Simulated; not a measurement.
# AgIO4: the band gap up the ladder of functionals

The task here is to estimate one member of a computed series from the others.

Program: an electronic-structure code. PAW datasets, plane waves. No spin polarisation and no zero-point or thermal motion.

### The structure to begin with

The cell was relaxed beforehand with r2SCAN+rVV10.

It is tetragonal, I4_1/a (No. 88); a = 5.317 Å, c = 11.723 Å in the conventional setting, 13.81 Å³ an atom. Around Ag lie 8 O at 2.51–2.53 Å; around I lie 4 O at 1.79 Å; around O lie 1 I at 1.79 Å and 2 Ag at 2.51–2.53 Å.

The structure in full:

```cif
data_structure
_symmetry_space_group_name_H-M 'I4_1/a:1'
_symmetry_Int_Tables_number 88
_cell_length_a 5.3172
_cell_length_b 5.3172
_cell_length_c 11.7230
_cell_angle_alpha 90.000
_cell_angle_beta 90.000
_cell_angle_gamma 90.000
_cell_volume 331.44
loop_
_atom_site_label
_atom_site_type_symbol
_atom_site_symmetry_multiplicity
_atom_site_Wyckoff_symbol
_atom_site_fract_x
_atom_site_fract_y
_atom_site_fract_z
_atom_site_occupancy
Ag1 Ag 4 b 0.50000 0.50000 0.00000 1
I1 I 4 a 0.00000 0.50000 0.25000 1
O1 O 16 f 0.23927 0.84802 0.08310 1
```

Set-up of the first run:

Input file input.yaml:

```yaml
crystal:
  lattice:
    - [-2.6585894902, 2.6585894902, 5.8615177197]
    - [2.6585894902, -2.6585894902, 5.8615177197]
    - [2.6585894902, 2.6585894902, -5.8615177197]
  atoms:
    - { symbol: Ag, position: [0.5, 0.5, 0.0] }
    - { symbol: Ag, position: [0.25, 0.75, 0.5] }
    - { symbol: I, position: [0.75, 0.25, 0.5] }
    - { symbol: I, position: [0.0, 0.0, 0.0] }
    - { symbol: O, position: [0.931110689, 0.3223646934, 0.0872849459] }
    - { symbol: O, position: [0.0723646934, 0.4850797475, 0.8912540045] }
    - { symbol: O, position: [0.5938257431, 0.181110689, 0.1087459955] }
    - { symbol: O, position: [0.2350797475, 0.8438257431, 0.9127150541] }
    - { symbol: O, position: [0.5149202525, 0.4061742569, 0.5872849459] }
    - { symbol: O, position: [0.1561742569, 0.068889311, 0.3912540045] }
    - { symbol: O, position: [0.6776353066, 0.7649202525, 0.6087459955] }
    - { symbol: O, position: [0.818889311, 0.9276353066, 0.4127150541] }
kpoints:
  mp_grid: { grid: [8, 8, 8] }
  band_path:
    path:
      - [[0.0, 0.0, 0.0], [1.679686264802e-17, -1.679686264802e-17, 0.5], [0.25, 0.25, 0.25], [1.621895664341e-17, 0.5, -1.621895664341e-17], [0.0, 0.0, 0.0], [0.5, 0.5, -0.5], [0.3014306971634, 0.6985693028366, -0.3014306971634]]
      - [[-0.3014306971634, 0.3014306971634, 0.3014306971634], [0.0, 0.0, 0.0]]
      - [[1.679686264802e-17, -1.679686264802e-17, 0.5], [-0.1028613943268, 0.1028613943268, 0.5]]
      - [[0.5, 0.5, -0.1028613943268], [0.5, 0.5, -0.5]]
    npoints: 10
hamiltonian:
  xc: pbe
scf:
  occupations: { method: fermi_dirac, width: 0.02 }
  n_extra_bands: 7
output:
  forces: true
  stress: true
  eigenvalues: true
```

Steps of the session up to this table: PBE bands along the symmetry lines; r2SCAN at the same geometry; Single point with HSE06; PBE+SOC.

One of the session's tables, all rows but one given; the rest of the session is left out.

| level | gap (eV) |
| --- | --- |
| PBE | 0.01 |
| r2SCAN | 0.33 |
| HSE06 | ? |
| PBE+SOC | -0.01 |

Q: Estimate the row for HSE06 from the others.

The run gave: gap (eV): 1.50. In the column «gap (eV)» it is the highest.

Meshes: PBE 8×8×8, r2SCAN 8×8×8, HSE06 4×4×4, PBE+SOC 8×8×8

Limits of these values: Warnings in the runs' records: stress scf threshold loose, stress exchange threshold loose.

Timing: 4 timed runs behind this (inputs of 12 atoms) took 8 to 89 s of wall time each, on one NVIDIA H100 GPU, with 2 threads of AMD EPYC 7R13 (Zen 3). For example: r2SCAN single point, 8 s; PBE band structure, 36 s; HSE06 single point, 89 s. The times give a sense of scale, and aren't a controlled comparison. The hosts were shared, so the times are rough. The program was a development build.
